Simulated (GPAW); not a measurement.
A run of GPAW 26.7.0 is set up as follows.

The input run.py:

```python
from ase.dft.bandgap import bandgap
from ase.io import read, write
from ase.units import GPa
from gpaw import GPAW, PW

atoms = read('POSCAR')

calc = GPAW(mode=PW(600),
            xc='PBE',
            kpts={'size': (9, 9, 5), 'gamma': True},
            occupations={'name': 'methfessel-paxton', 'order': 0, 'width': 0.011},
            nbands=24,
            convergence={'density': 1e-05, 'energy': 1e-05},
            maxiter=150,
            txt='gpaw.txt')
atoms.calc = calc
energy = atoms.get_potential_energy()
forces = atoms.get_forces()
stress = atoms.get_stress()
calc.write('gs.gpw')
write('result.traj', atoms)
print(f'Energy: {energy:.6f} eV')
print('Forces (eV/A):')
print(forces.round(4))
print('Stress (GPa):', (stress / GPa).round(3))
print('Fermi level:', round(calc.get_fermi_level(), 4), 'eV')
print(f'Gap: {bandgap(calc)[0]:.4f} eV, direct: {bandgap(calc, direct=True)[0]:.4f} eV')
```

File POSCAR:

```
TiS2
1.0
    3.4120000000      0.0000000000      0.0000000000
   -1.7060000000      2.9548786777      0.0000000000
    0.0000000000      0.0000000000      5.6950000000
Ti S
1 2
Direct
    0.0000000000      0.0000000000      0.0000000000
    0.6666666667      0.3333333333      0.7500000000
    0.3333333333      0.6666666667      0.2500000000
```

Potentials or basis: GPAW PAW data sets (gpaw-data 1.2.1), pw.

Launch:

```sh
$ OMP_NUM_THREADS=1 python run.py
```

Q: Estimate the band gap on the k mesh.

A: None (metal or under the smearing width).

Q: Estimate the largest force.

A: 0.092 eV/Å.

Forces in eV/Å, atoms in the order of the input:
```
Ti   0.000  0.000  0.000
S    0.000  0.000  0.092
S    0.000  0.000 -0.092
```

Time and hardware: the PBE single point behind this (3 atoms in its input) needed 45 s (wall time) on one thread of Arm Neoverse V1. The host was shared with other jobs, which can slow a run.
